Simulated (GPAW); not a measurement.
PbO2:

```xyz
6
Lattice="4.9950 0.0000 0.0000 0.0000 4.9950 0.0000 0.0000 0.0000 3.4090" Properties=species:S:1:pos:R:3 pbc="T T T"
Pb    2.4975    2.4975    1.7045
Pb    0.0000    0.0000    0.0000
O     3.4594    3.4594    0.0000
O     4.0331    0.9619    1.7045
O     0.9619    4.0331    1.7045
O     1.5356    1.5356    0.0000
```

The cell is a database's computed one.

- Program: GPAW 26.7.0
- Task: relaxation of cell and atoms
- Functional: PBE
- Potentials or basis: GPAW PAW data sets (gpaw-data 1.2.1)
- Cutoff: 800 eV
- Basis: pw
- k mesh: 4 × 4 × 5
- Occupations: fermi-dirac, width 0.05 eV
- Spin: no spin polarisation

At the start: pressure 4.2 GPa; volume 14.18 Å³/atom.

Task: Where does the relaxation end?

Result: Over 12 steps the energy falls by 6.1 meV/atom and the volume is 14.63 Å³/atom (+3.2 %); space group P4_2/mnm (No. 136, to 0.05 Å).

Step by step:
```
step  energy change (eV)  largest force (eV/Å)  pressure (GPa)  volume (Å³)
   1              0.0000                0.0266            4.21        85.05
   2             -0.0059                0.0137            3.80        85.28
   3             -0.0341                0.0737            0.28        87.43
   4             -0.0347                0.0636            0.07        87.58
   5             -0.0354                0.0274           -0.12        87.75
   6             -0.0357                0.0007           -0.09        87.76
   7             -0.0357                0.0119            0.00        87.72
   8             -0.0357                0.0176            0.07        87.68
   9             -0.0358                0.0229            0.17        87.64
  10             -0.0361                0.0232            0.23        87.64
  11             -0.0364                0.0146            0.18        87.71
  12             -0.0365                0.0039            0.06        87.81
```

Final structure:
```cif
data_structure
_symmetry_space_group_name_H-M 'P 1'
_symmetry_Int_Tables_number 1
_cell_length_a 5.0595
_cell_length_b 5.0595
_cell_length_c 3.4301
_cell_angle_alpha 90.000
_cell_angle_beta 90.000
_cell_angle_gamma 90.000
_cell_volume 87.81
loop_
_atom_site_label
_atom_site_type_symbol
_atom_site_fract_x
_atom_site_fract_y
_atom_site_fract_z
_atom_site_occupancy
Pb1 Pb 0.50000 0.50000 0.50000 1
Pb2 Pb 0.00000 0.00000 0.00000 1
O1 O 0.69207 0.69207 0.00000 1
O2 O 0.80793 0.19207 0.50000 1
O3 O 0.19207 0.80793 0.50000 1
O4 O 0.30793 0.30793 0.00000 1
```

Caveat: the k mesh is coarse; the real-space grid changes only in steps as the cell moves.

Timing: the PBE cell relaxation behind this (6 atoms in its input) needed 13 min (wall time) on one thread of Arm Neoverse V2. The host was shared with other jobs, which can slow a run.
